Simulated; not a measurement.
Pb2Au (Anyuiite):

```xyz
6
Lattice="-3.6550 3.6550 2.8220 3.6550 -3.6550 2.8220 3.6550 3.6550 -2.8220" Properties=species:S:1:pos:R:3 pbc="T T T"
Pb    1.2208    2.4342    0.0000
Pb   -1.2208    2.4342    2.8220
Pb    2.4342    1.2208    2.8220
Pb    4.8758    1.2208    0.0000
Au    0.0000    0.0000    1.4110
Au    0.0000    0.0000    4.2330
```

* Program: an electronic-structure code
* Task: single point
* Functional: PBEsol
* Potentials or basis: built-in PAW
* Cutoff: 420 eV (not typed: the program's choice for these potentials)
* k mesh: 6 × 6 × 6
* Occupations: fermi-dirac, width 0.05 eV
* Spin: no spin polarisation

On this cell: pressure 1.4 GPa; largest force 0.462 eV/Å; band gap on the k mesh none (metal or under the smearing width).

The same run follows on a disturbed copy (atoms moved at random, drawn with an rms of 0.05 Å):

```
CELL_PARAMETERS angstrom
-3.65500 3.65500 2.82200
3.65500 -3.65500 2.82200
3.65500 3.65500 -2.82200
ATOMIC_POSITIONS crystal
Pb 0.32889 0.16106 0.50229
Pb 0.83804 0.33226 0.16767
Pb 0.66805 0.84046 0.50354
Pb 0.17685 0.67229 0.84083
Au 0.25255 0.25581 0.00147
Au 0.75872 0.75987 0.00335
```

Problem. What does the disturbed cell give?

Solution. The energy (extrapolated to zero smearing) moves by +1.7 meV/atom; pressure 1.4 GPa; largest force 0.565 eV/Å; band gap on the k mesh none (metal or under the smearing width).

Forces in eV/Å, atoms in the order of the input:
```
Pb  -0.242  0.298  0.197
Pb   0.511  0.239  0.034
Pb   0.201 -0.266 -0.102
Pb  -0.307 -0.458 -0.044
Au  -0.033  0.137  0.130
Au  -0.130  0.051 -0.217
```

Stress tensor (GPa, compression positive):
```
 1.20 -0.14 -0.06
-0.14  1.21  0.13
-0.06  0.13  1.89
```

Caveats: the PAW data sets come from PBE, with cores solved anew for the run's functional, which leaves a small shift of forces and pressure.

Timing: of two timed runs behind this (PBEsol single point; inputs of 6 atoms), the shorter needed 17 s of wall time and the longer 60 s, on one thread of Intel Xeon at 2.3 GHz. Launch command: `dft run input.yaml --threads 1 --pin off --max-ram 3584MiB --backend cpu --events-out ev --progress --plain --runs-dir out`. The hosts were shared, and the program was a development build.
